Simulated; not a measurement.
# Strain and the gap of Ta2O5 (Cmmm)

A 7-atom cell of Ta2O5 (Cmmm) from a materials database, relaxed with r2SCAN in a PAW code. It is orthorhombic, Cmmm (No. 65); conventional cell a = 3.838 Å, b = 13.034 Å, c = 3.858 Å, 13.78 Å³ an atom. Ta is surrounded by 6 O at 1.90–2.21 Å; O is surrounded by 2 Ta at 1.93 Å; O is surrounded by 3 Ta at 1.99–2.21 Å; O is surrounded by 2 Ta at 1.90 Å.

The axes x, y and z are those of this cell:
```yaml
crystal:
  lattice:
    - [3.83784, 0.00000, -0.02990]
    - [0.00000, 3.85785, 0.00000]
    - [-1.86810, 0.00000, 6.53166]
  atoms:
    - { symbol: Ta, position: [0.64572, 0.00000, 0.79143] }
    - { symbol: Ta, position: [0.35428, 0.00000, 0.20857] }
    - { symbol: O, position: [0.64949, 0.50000, 0.79895] }
    - { symbol: O, position: [0.35051, 0.50000, 0.20105] }
    - { symbol: O, position: [0.18511, 0.00000, 0.87021] }
    - { symbol: O, position: [0.81489, 0.00000, 0.12979] }
    - { symbol: O, position: [0.50000, 0.00000, 0.50000] }
```

Unstrained: With PBE the valence top lies at k = (-1/2, -1/2, 0.495) and the conduction bottom at Y, 2.266 eV higher; the smallest vertical gap, at Γ, is 2.884 eV. A second conduction valley, at Γ, lies only 37 meV higher, so their order isn't settled. r2SCAN gives an indirect gap of 2.685 eV, from k = (-1/2, -1/2, 0.495) to Y; the least direct gap is 3.321 eV at Γ. A second conduction valley, at Γ, lies only 38 meV higher, so their order isn't settled. With HSE06 the valence top lies at k = (-1/2, -1/2, 0.495) and the conduction bottom at Y, 3.651 eV higher; the smallest vertical gap, at Γ, is 4.247 eV. Meshes: PBE 8×6×8, r2SCAN 8×6×8, HSE06 4×4×4. Strains are changes of length per length. After each strain the atoms were relaxed again with r2SCAN within the symmetry that the strain leaves, so tilts or polar shifts that break it weren't tested; points keep the names that they have in the unstrained zone. Calculated for a static, non-magnetic cell.

Changes of the least gap in eV (an overlap counts as a negative gap):
```
                                                      strain  volume change (%)  space group     PBE  r2SCAN   HSE06  energy rise, r2SCAN (meV/atom)
epitaxial -3.0 % in the xy plane, free normal strain +2.07 %               -4.0         P2/m  +0.319  +0.326  +0.372                            43.5
epitaxial -2.0 % in the xy plane, free normal strain +1.32 %               -2.7         P2/m  +0.154  +0.167  +0.184                            19.4
epitaxial -1.0 % in the xy plane, free normal strain +0.64 %               -1.4         P2/m  +0.084  +0.091  +0.099                             4.8
epitaxial +1.0 % in the xy plane, free normal strain -0.59 %               +1.4         P2/m  -0.088  -0.095  -0.103                             4.5
epitaxial +2.0 % in the xy plane, free normal strain -1.16 %               +2.8         P2/m  -0.176  -0.192  -0.208                            17.8
epitaxial +3.0 % in the xy plane, free normal strain -1.68 %               +4.3         P2/m  -0.264  -0.288  -0.312                            39.0
```

Epitaxial -3.0 % in the xy plane, free normal strain +2.07 %. HSE06: the gap goes from 3.651 to 4.023 eV (+0.372 eV); the edges go from (-1/2, -1/2, 0.495) → Y to (-1/2, -1/2, -0.005) → (0.258, 0, 0.466). Stress change with r2SCAN, compression positive: xx +10.02, yy +23.24, zz 0.00, xz -1.37 GPa.

Epitaxial -2.0 % in the xy plane, free normal strain +1.32 %. HSE06: the gap goes from 3.651 to 3.835 eV (+0.184 eV); the edges go from (-1/2, -1/2, 0.495) → Y to (1/2, 1/2, 0) → Y. Stress change with r2SCAN, compression positive: xx +6.42, yy +16.56, zz -0.03, xz -0.06 GPa.

Epitaxial -1.0 % in the xy plane, free normal strain +0.64 %. HSE06: the gap goes from 3.651 to 3.750 eV (+0.099 eV); the edges go from (-1/2, -1/2, 0.495) → Y to (1/2, 1/2, 0) → Y. Stress change with r2SCAN, compression positive: xx +3.12, yy +8.08, zz -0.01, xz -0.02 GPa.

Epitaxial +1.0 % in the xy plane, free normal strain -0.59 %. HSE06: the gap goes from 3.651 to 3.548 eV (-0.103 eV); the edges go from (-1/2, -1/2, 0.495) → Y to (1/2, 1/2, 1/2) → Y. Stress change with r2SCAN, compression positive: xx -3.01, yy -7.42, zz -0.01, xz +0.02 GPa.

Epitaxial +2.0 % in the xy plane, free normal strain -1.16 %. HSE06: the gap goes from 3.651 to 3.443 eV (-0.208 eV); the edges go from (-1/2, -1/2, 0.495) → Y to (1/2, 1/2, 1/2) → Y. Stress change with r2SCAN, compression positive: xx -5.89, yy -14.13, zz -0.02, xz +0.03 GPa.

Epitaxial +3.0 % in the xy plane, free normal strain -1.68 %. HSE06: the gap goes from 3.651 to 3.339 eV (-0.312 eV); the edges go from (-1/2, -1/2, 0.495) → Y to (1/2, 1/2, 1/2) → Y. Stress change with r2SCAN, compression positive: xx -8.63, yy -20.16, zz -0.01, xz +0.05 GPa.

Spin-orbit coupling is left out, which matters wherever the heavy atoms make up the band edges.

Where an edge lies off the special points, it is a point of the mesh or the k point where a search put PBE's edge or least direct gap, reused for the other functionals, whose own edges may lie a little apart.

Coordinates of k points refer to the reciprocal vectors of the primitive cell of the runs.

The meshes of the hybrids are coarse, so their gaps aren't converged to the digits shown.

Wall-clock times with 7 atoms in the input: PBE single point (7 runs), 8.8 to 12 s each on 2 threads; r2SCAN single point (7 runs), 20 to 27 s each on 2 threads; HSE06 single point (7 runs), 32 to 81 s each on one NVIDIA H100 GPU, with 2 threads. They ran on 2 threads of AMD EPYC 7R13 (Zen 3), plus one NVIDIA H100 GPU for 7 of the runs. This isn't a like-for-like benchmark. The hosts were shared with other jobs. The program was a development build.
